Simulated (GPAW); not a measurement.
# YHSe (P-6m2) in GPAW: convergence with k mesh

Aim: find how far k mesh must go before the results for YHSe settle, at LDA. This setting moves, with any that are tied to it; all else stays.

Program: GPAW 26.7.0. These are calculated values, not measurements. Logs are shortened: lines on timing, memory, paths and dates and some standing lists are left out, and cuts for length are marked. The log counts tension as positive stress, the text compression.

## (1) The crystal as given

It takes space group P-6m2 (No. 187, hexagonal). The conventional cell has a = 3.841 Å, b = 3.841 Å, c = 3.916 Å, α = 90.00°, β = 90.00°, γ = 120.00°. Y (site symmetry -6m2) is surrounded by 3 H at 2.22 Å. Se (site symmetry -6m2) is surrounded by 6 Y at 2.96 Å and 6 H at 2.96 Å. H (site symmetry -6m2) is surrounded by 3 Y at 2.22 Å.

The cell comes from a database or a generator and needn't be the stable form of this composition.

## (2) With k mesh 2 × 2 × 2

Contents of run.py:

```python
from ase.dft.bandgap import bandgap
from ase.io import read, write
from ase.units import GPa
from gpaw import GPAW, PW

atoms = read('YHSe.xyz')

calc = GPAW(mode=PW(600),
            xc='LDA',
            kpts={'size': (2, 2, 2), 'gamma': True},
            occupations={'name': 'fermi-dirac', 'width': 0.05},
            nbands=20,
            convergence={'density': 1e-05, 'energy': 1e-05},
            maxiter=100,
            txt='gpaw.txt')
atoms.calc = calc
energy = atoms.get_potential_energy()
forces = atoms.get_forces()
stress = atoms.get_stress()
calc.write('gs.gpw')
write('result.traj', atoms)
print(f'Energy: {energy:.6f} eV')
print('Forces (eV/A):')
print(forces.round(4))
print('Stress (GPa):', (stress / GPa).round(3))
print('Fermi level:', round(calc.get_fermi_level(), 4), 'eV')
print(f'Gap: {bandgap(calc)[0]:.4f} eV, direct: {bandgap(calc, direct=True)[0]:.4f} eV')
```

Contents of YHSe.xyz:

```xyz
3
Lattice="3.8409313358 0.0000000000 0.0000000000 -1.9204656679 3.3263441110 0.0000000000 0.0000000000 0.0000000000 3.9155495600" Properties=species:S:1:pos:R:3 pbc="T T T"
Y      0.0000000000      0.0000000000      0.0000000000
Se     1.9204656681      1.1087813702      1.9577747800
H     -0.0000000002      2.2175627408      0.0000000000
```

Potentials or basis: the program's PAW data sets (release 1.2.1) made for this functional, pw.

Run with:

```
OMP_NUM_THREADS=1 python run.py
```

gpaw.txt:

```text
__  _  _
 | _ |_)|_||  |
 |__||  | ||/\| - 26.7.0

Input parameters:
  mode=PW(ecut=600.0),
  convergence={'density': 1e-05, 'energy': 1e-05},
  kpts=MonkhorstPack(size=(2, 2, 2), gamma=True),
  maxiter=100,
  nbands=20,
  occupations=Occupations(name='fermi-dirac', width=0.05),
  xc=XC(name='LDA')

Diagonalizing LCAO Hamiltonian
Converting LCAO to pw mode

             Se

         H
       Y

Atoms  # Å, Bohr magnetons
|   | symbol |         x |        y |        z |    initial magnetic moments |
|---|--------|-----------|----------|----------|-----------------------------|
| 0 |      Y |  0.000000 | 0.000000 | 0.000000 | ( 0.0000,  0.0000,  0.0000) |
| 1 |     Se |  1.920466 | 1.108781 | 1.957775 | ( 0.0000,  0.0000,  0.0000) |
| 2 |      H | -0.000000 | 2.217563 | 0.000000 | ( 0.0000,  0.0000,  0.0000) |

Unit cell  # Å
| periodic |         x |        y |        z |  lengths |     angles |
|----------|-----------|----------|----------|----------|------------|
|      yes |  3.840931 | 0.000000 | 0.000000 | 3.840931 |  90.000000 |
|      yes | -1.920466 | 3.326344 | 0.000000 | 3.840931 |  90.000000 |
|      yes |  0.000000 | 0.000000 | 3.915550 | 3.915550 | 120.000000 |

Number of symmetries: 12
Symmetry operations  # r_c * U_cc + t_c -> r_c
|    | kind |            matrix            |
|----|------|------------------------------|
|  0 |  σ   |  1, 1, 0,  0,-1, 0,  0, 0, 1 |
|  1 |  C2  |  1, 1, 0,  0,-1, 0,  0, 0,-1 |
|  2 |  E   |  1, 0, 0,  0, 1, 0,  0, 0, 1 |
|  3 |  σ   |  1, 0, 0,  0, 1, 0,  0, 0,-1 |
|  4 |  C3  |  0, 1, 0, -1,-1, 0,  0, 0, 1 |
|  5 |  S3  |  0, 1, 0, -1,-1, 0,  0, 0,-1 |
|  6 |  σ   |  0,-1, 0, -1, 0, 0,  0, 0, 1 |
|  7 |  C2  |  0,-1, 0, -1, 0, 0,  0, 0,-1 |
|  8 |  σ   | -1, 0, 0,  1, 1, 0,  0, 0, 1 |
|  9 |  C2  | -1, 0, 0,  1, 1, 0,  0, 0,-1 |
| 10 |  C3  | -1,-1, 0,  1, 0, 0,  0, 0, 1 |
| 11 |  S3  | -1,-1, 0,  1, 0, 0,  0, 0,-1 |

BZ-sampling:
  Number of BZ points: 8
  Number of IBZ points: 4

  Monkhorst-Pack size: [2, 2, 2]
  Monkhorst-Pack shift: [0.25, 0.25, 0.25]

K-points  # in reciprocal-cell coordinates
|   |                                coordinates |     weight |
|---|--------------------------------------------|------------|
| 0 | (  0.00000000,   0.00000000,   0.00000000) | 0.12500000 |
| 1 | (  0.00000000,   0.00000000,   0.50000000) | 0.12500000 |
| 2 | (  0.50000000,   0.50000000,   0.00000000) | 0.37500000 |
| 3 | (  0.50000000,   0.50000000,   0.50000000) | 0.37500000 |

Plane wave coefficients: 1696
Cutoff: 600.0 eV

Spin-components: 1 (collinear spins)
Bands:           20
Projectors:      14
Spin-degeneracy: 2
Datatype:        complex128

Parallelization:
  kpt:    1
  domain: 1
  band:   1

Density:
  Valence electrons: 18.0
  Components: 1
  Grid points: [24 24 24]
  Charge: 0.0  # |e|

Potential:
  Grid points: [24 24 24]

species:
  Y:
    name:    Yttrium
    Z:       39.0
    valence: 11
    core:    28
    charge:  0.0  # [|e|]
    compensation charges:
      type: gauss
      rc: 0.40  # [Å]
      lmax: 2
    cutoffs:
      filter: 2.39  # [Å]
      core: 1.70  # [Å]
    projectors
    | kind |    occ | energy [eV] | rcut [Å] |
    |------|--------|-------------|----------|
    |   4s |  2.000 |     -47.976 |    1.328 |
    |   5s |  2.000 |      -4.228 |    1.328 |
    |   4p |  6.000 |     -27.951 |    1.318 |
    |   5p |  0.000 |      -1.496 |    1.318 |
    |   4d |  1.000 |      -2.645 |    1.286 |
    |    d |        |      24.567 |    1.286 |

    Using partial waves for Y as LCAO basis

  Se:
    name:    Selenium
    Z:       34.0
    valence: 6
    core:    28
    charge:  0.0  # [|e|]
    compensation charges:
      type: gauss
      rc: 0.27  # [Å]
      lmax: 2
    cutoffs:
      filter: 1.77  # [Å]
      core: 2.67  # [Å]
    projectors
    | kind |    occ | energy [eV] | rcut [Å] |
    |------|--------|-------------|----------|
    |   4s |  2.000 |     -17.472 |    0.847 |
    |   4p |  4.000 |      -6.656 |    1.005 |
    |    s |        |       9.739 |    0.847 |
    |    p |        |      20.555 |    1.005 |
    |    d |        |       0.000 |    0.847 |

    Using partial waves for Se as LCAO basis

  H:
    name:    Hydrogen
    Z:       1.0
    valence: 1
    core:    0
    charge:  0.0  # [|e|]
    compensation charges:
      type: gauss
      rc: 0.15  # [Å]
      lmax: 2
    cutoffs:
      filter: 0.85  # [Å]
      core: 0.53  # [Å]
    projectors
    | kind |    occ | energy [eV] | rcut [Å] |
    |------|--------|-------------|----------|
    |   1s |  1.000 |      -6.353 |    0.476 |
    |    s |        |      20.858 |    0.476 |
    |    p |        |       0.000 |    0.476 |

    Using partial waves for H as LCAO basis

Reference energy: -158017.189022  # eV

eigensolver:
  PPCG
  Converge bands: occupied
  niter=2

density mixing:
  MSR1-Mixer
  Pratt-step length: 0.05
  Maximum mixing coefficient: 0.75
  Old densities: 10
  SVD Regularization: 0.005
  Good broyden scale: 1.0
  Trust region scale: 1.0
  Backstep threshold: 4.0
  History deletion threshold: 6.0
  Fourier metric: weight=20.0, sigma=0.015

occupation numbers:
  Fermi-Dirac:
    width: 0.0500  # eV

poisson solver:
  ecut: 4800.0  # eV

xc functional:
  name: None

convergence criteria:
- Maximum integral of absolute [dens]ity change: 1e-05 electrons / valence electron
- Maximum [total energy] change in last 3 cyles: 1e-05 eV / valence electron
- Maximum integral of absolute [eigenst]ate change: 4e-08 eV^2 / valence electron
maximum number of iterations: 100

SCF iterations
|iter     | |      energy | eigst |  dens |
|---------|-|-------------|-------|-------|
|iter:   1| |  -17.579968 | -0.39 |       |
|iter:   2| |  -17.479848 | -2.74 | -1.08 |
|iter:   3| |  -17.013724 | -2.02 | -1.11 |
|iter:   4| |  -17.012968 | -3.71 | -1.77 |
|iter:   5| |  -17.013186 | -4.48 | -2.17 |
|iter:   6| |  -17.013172 | -5.47 | -2.77 |
|iter:   7| |  -17.013173c| -6.44 | -3.41 |
|iter:   8| |  -17.013173c| -7.87c| -4.31 |
|iter:   9| |  -17.013173c| -8.36c| -4.96 |
|iter:  10| |  -17.013173c| -8.87c| -5.65c|

Converged in 10 steps
Energy contributions relative to reference atoms: (reference = -158017.189022)

Energy contributions:
  Kinetic:          13.590559
  Coulomb:         -13.762917
  Zero:             -0.182217
  External:          0.000000
  Xc:              -16.658597
  Entropy:          -0.000001
  Spinorbit:         0.000000
  ----------------------------
  Free energy:     -17.013173
  Extrapolated:    -17.013173

dipole moment: (-5.712654, -13.277631, -16.559572)  # |e|*Ang

Fermi level: 7.639
Eigenvalues  # (at kpt = [0.000, 0.000, 0.000])
| band index |      eig [eV] | occ [0-2] |
|------------|---------------|-----------|
|          0 |       -35.167 |     2.000 |
|          1 |       -15.195 |     2.000 |
|          2 |       -15.114 |     2.000 |
|          3 |       -15.114 |     2.000 |
|          4 |        -6.120 |     2.000 |
|          5 |         3.318 |     2.000 |
[... 9 lines left out ...]
|         15 |        15.987 |     0.000 |
|         16 |        15.987 |     0.000 |
|        ... |               |           |
|         19 |        19.523 |     0.000 |

Gap: 1.343 eV
Transition (v -> c):
  (s=0, k=1, n=8, [0.00, 0.00, 0.50]) -> (s=0, k=0, n=9, [0.00, 0.00, 0.00])
Direct/indirect transitions are different
Direct gap: 1.668 eV
Transition at: (s=0, k=1, n=8, [0.00, 0.00, 0.50])

Forces  # eV/Ang
|        x |        y |       z |
|----------|----------|---------|
|  0.00000 |  0.00000 | 0.00000 |  # Y    0
| -0.00000 |  0.00000 | 0.00000 |  # Se   1
|  0.00000 | -0.00000 | 0.00000 |  # H    2

Stress tensor  # eV/Ang^3
|        x |         y |        z |
|----------|-----------|----------|
| 0.012353 | -0.000000 | 0.000000 |
| 0.000000 |  0.012353 | 0.000000 |
| 0.000000 |  0.000000 | 0.042205 |

# Writing to gs.gpw (mode='')
```

stdout:

```text
Energy: -17.013173 eV
Forces (eV/A):
[[ 0.  0.  0.]
 [-0.  0.  0.]
 [ 0. -0.  0.]]
Stress (GPa): [ 1.979  1.979  6.762  0.     0.    -0.   ]
Fermi level: 7.6395 eV
Gap: 1.3426 eV, direct: 1.6676 eV
```

Run time: 4.4 s. Hardware: 1 thread of Arm Neoverse V1, shared host; peak memory 0.14 GiB.

Results:

- Free energy: -17.0132 eV
- Pressure: -3.6 GPa
- Band gap on the k mesh: 1.34 eV, indirect (least direct gap 1.67 eV)

## (3) With k mesh 3 × 3 × 2

Edit run.py of step 2 so:

```diff
@@ -9,3 +9,3 @@
             xc='LDA',
-            kpts={'size': (2, 2, 2), 'gamma': True},
+            kpts={'size': (3, 3, 2), 'gamma': True},
             occupations={'name': 'fermi-dirac', 'width': 0.05},
```

YHSe.xyz is that of step 2.

Potentials or basis: the program's PAW data sets (release 1.2.1) made for this functional, pw.

Run with:

```
OMP_NUM_THREADS=1 python run.py
```

Wall time 5.4 s (1 thread of Arm Neoverse V1, shared host); peak memory 0.15 GiB.

What came out:

```yaml
Free_energy: -17.3218 eV
Pressure: -4.8 GPa
Band_gap_on_the_k_mesh: 1.36 eV, indirect (least direct gap 1.69 eV)
```

## (4) With k mesh 4 × 4 × 3

Edit run.py of step 3 so:

```diff
@@ -9,3 +9,3 @@
             xc='LDA',
-            kpts={'size': (3, 3, 2), 'gamma': True},
+            kpts={'size': (4, 4, 3), 'gamma': True},
             occupations={'name': 'fermi-dirac', 'width': 0.05},
```

YHSe.xyz is that of step 3.

Run with:

```
OMP_NUM_THREADS=1 python run.py
```

It took 6.6 s on 1 thread of Arm Neoverse V1, shared host; peak memory 0.15 GiB.

Results:

- Free energy: -17.5138 eV
- Pressure: -5.6 GPa
- Band gap on the k mesh: 1.64 eV, indirect (least direct gap 2.20 eV)

## (5) With k mesh 4 × 4 × 4

Edit run.py of step 4 so:

```diff
@@ -9,3 +9,3 @@
             xc='LDA',
-            kpts={'size': (4, 4, 3), 'gamma': True},
+            kpts={'size': (4, 4, 4), 'gamma': True},
             occupations={'name': 'fermi-dirac', 'width': 0.05},
```

YHSe.xyz is that of step 4.

Run with:

```
OMP_NUM_THREADS=1 python run.py
```

It took 8.9 s on 1 thread of Arm Neoverse V1, shared host; peak memory 0.15 GiB.

It converged, with:

| Item | Value |
| --- | --- |
| Free energy | -17.5315 eV |
| Pressure | -5.7 GPa |
| Band gap on the k mesh | 1.36 eV, indirect (least direct gap 1.74 eV) |

## (6) With k mesh 5 × 5 × 4

Edit run.py of step 5 so:

```diff
@@ -9,3 +9,3 @@
             xc='LDA',
-            kpts={'size': (4, 4, 4), 'gamma': True},
+            kpts={'size': (5, 5, 4), 'gamma': True},
             occupations={'name': 'fermi-dirac', 'width': 0.05},
```

YHSe.xyz is that of step 5.

Potentials or basis: the program's PAW data sets (release 1.2.1) made for this functional, pw.

Run with:

```
OMP_NUM_THREADS=1 python run.py
```

Run time: 11 s. Hardware: 1 thread of Arm Neoverse V1, shared host; peak memory 0.15 GiB.

It converged, with:

* Free energy: -17.5465 eV
* Pressure: -5.8 GPa
* Band gap on the k mesh: 1.37 eV, indirect (least direct gap 1.74 eV)

## (7) With k mesh 6 × 6 × 5

Edit run.py of step 6 so:

```diff
@@ -9,3 +9,3 @@
             xc='LDA',
-            kpts={'size': (5, 5, 4), 'gamma': True},
+            kpts={'size': (6, 6, 5), 'gamma': True},
             occupations={'name': 'fermi-dirac', 'width': 0.05},
```

YHSe.xyz is that of step 6.

Run with:

```
OMP_NUM_THREADS=1 python run.py
```

It took 14 s on 1 thread of Arm Neoverse V1, shared host; peak memory 0.16 GiB.

It converged, with:

* Free energy: -17.5520 eV
* Pressure: -5.9 GPa
* Band gap on the k mesh: 1.47 eV, indirect (least direct gap 1.91 eV)

## (8) With k mesh 7 × 7 × 6

Edit run.py of step 7 so:

```diff
@@ -9,3 +9,3 @@
             xc='LDA',
-            kpts={'size': (6, 6, 5), 'gamma': True},
+            kpts={'size': (7, 7, 6), 'gamma': True},
             occupations={'name': 'fermi-dirac', 'width': 0.05},
```

YHSe.xyz is that of step 7.

Run with:

```
OMP_NUM_THREADS=1 python run.py
```

Wall time 21 s (1 thread of Arm Neoverse V1, shared host); peak memory 0.17 GiB.

Results (log left out):

| Item | Value |
| --- | --- |
| Free energy | -17.5533 eV |
| Pressure | -5.9 GPa |
| Band gap on the k mesh | 1.37 eV, indirect (least direct gap 1.75 eV) |

## (9) With k mesh 9 × 9 × 8

Edit run.py of step 8 so:

```diff
@@ -9,3 +9,3 @@
             xc='LDA',
-            kpts={'size': (7, 7, 6), 'gamma': True},
+            kpts={'size': (9, 9, 8), 'gamma': True},
             occupations={'name': 'fermi-dirac', 'width': 0.05},
```

YHSe.xyz is that of step 8.

Potentials or basis: the program's PAW data sets (release 1.2.1) made for this functional, pw.

Run with:

```
OMP_NUM_THREADS=1 python run.py
```

It took 37 s on 1 thread of Arm Neoverse V1, shared host; peak memory 0.19 GiB.

Results (log left out):

* Free energy: -17.5537 eV
* Pressure: -5.9 GPa
* Band gap on the k mesh: 1.37 eV, indirect (least direct gap 1.75 eV)

## (10) With k mesh 11 × 11 × 9

Edit run.py of step 9 so:

```diff
@@ -9,3 +9,3 @@
             xc='LDA',
-            kpts={'size': (9, 9, 8), 'gamma': True},
+            kpts={'size': (11, 11, 9), 'gamma': True},
             occupations={'name': 'fermi-dirac', 'width': 0.05},
```

YHSe.xyz is that of step 9.

Run with:

```
OMP_NUM_THREADS=1 python run.py
```

Wall time 50 s (1 thread of Arm Neoverse V1, shared host); peak memory 0.21 GiB.

The run converged. Its results:

* Free energy: -17.5538 eV
* Pressure: -5.9 GPa
* Band gap on the k mesh: 1.40 eV, indirect (least direct gap 1.80 eV)

## (11) Result

```tsv
k mesh	energy less the tightest run, at zero smearing (meV/atom)	pressure (GPa)	gap on the mesh (eV)	SCF cycles	CPU time (s)	peak memory (GiB)
2 × 2 × 2	180.21	-3.57	1.343	10	4.4	0.14
3 × 3 × 2	77.32	-4.76	1.362	10	5.4	0.15
4 × 4 × 3	13.35	-5.58	1.643	10	6.6	0.15
4 × 4 × 4	7.43	-5.70	1.361	10	8.9	0.15
5 × 5 × 4	2.44	-5.82	1.367	10	11	0.15
6 × 6 × 5	0.61	-5.86	1.475	10	14	0.16
7 × 7 × 6	0.18	-5.87	1.370	10	21	0.17
9 × 9 × 8	0.02	-5.88	1.370	10	37	0.19
11 × 11 × 9	0.00	-5.88	1.403	10	50	0.21
```

Against the tightest run, the energy stays within 1 meV/atom from 6 × 6 × 5 on; the pressure stays within 0.1 GPa from 5 × 5 × 4 on. Not settled before the last step: the gap on the mesh (to 0.01 eV). Meshes of other sizes hit other points, so gaps and Fermi surfaces needn't settle smoothly. The tightest run that finished is the yardstick and may itself not be fully converged.

Caveats: an odd mesh through Γ misses points on the zone boundary, where band edges often lie.
